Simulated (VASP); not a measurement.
In2Au:

```
In Au
1.0
     0.00000    3.26947    3.26947
     3.26947    0.00000    3.26947
     3.26947    3.26947    0.00000
In Au
2 1
Direct
  0.75000 0.75000 0.75000
  0.25000 0.25000 0.25000
  0.00000 0.00000 0.00000
```

The cell is a database's computed one.

Base run:

- Program: VASP 6.6.1
- Functional: PBEsol
- Potentials or basis: VASP PAW PBE potentials, release 64 (In_d, Au)
- Cutoff: 520 eV
- k mesh: 18 × 18 × 18
- Occupations: gaussian, width 0.1 eV
- Spin: no spin polarisation

Its results: band gap on the k mesh none (metal or under the smearing width); pressure 0.0 GPa.

Task: The run is repeated on the same cell with these changes: functional from PBEsol to r2SCAN; k mesh from 18 × 18 × 18 to 12 × 12 × 12. What comes out?

Result: Band gap on the k mesh none (metal or under the smearing width); pressure 1.2 GPa.

Several settings changed at once, so the effect can't be laid on one alone.

Caveats: the PAW data sets were made with another functional, which shifts forces and pressure a little.

Wall-clock times with 3 atoms in the input: PBEsol single point, 3.6 min; r2SCAN single point, 8.8 min. They ran on one MPI rank of AMD EPYC 9R45 (Zen 5). Launch command: `mpirun -np 1 vasp_std > vasp.out`. The times give a sense of scale, and aren't a controlled comparison. The hosts were shared with other jobs.
